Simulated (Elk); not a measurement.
The system is CuI (Marshite).

```xyz
2
Lattice="0.0000 3.0315 3.0315 3.0315 0.0000 3.0315 3.0315 3.0315 0.0000" Properties=species:S:1:pos:R:3 pbc="T T T"
I     0.0000    0.0000    0.0000
Cu    4.5473    4.5473    4.5473
```

Base run:

```yaml
Program: Elk 11.2.3 (patched build)
Functional: PBEsol
Potentials_or_basis: APW+lo
rgkmax: 8
k_mesh: 8 × 8 × 8
Occupations: fermi-dirac, width 0.05 eV
Spin: no spin polarisation
```

Its results: band gap on the k mesh 1.00 eV, direct.

Q: The run is repeated on the same cell with these changes: functional from PBEsol to LDA. What comes out?

A: Band gap on the k mesh 0.94 eV, direct.

Caveats: spin-orbit coupling is left out, which moves the levels of the heavy elements; some core charge leaks from the spheres.

Wall times with 2 atoms in the input: LDA band structure, 19 s; PBEsol band structure, 22 s. They ran on 4 threads of Arm Neoverse V1. Each time covers all that its run computed. The hosts were shared, so the times are rough.
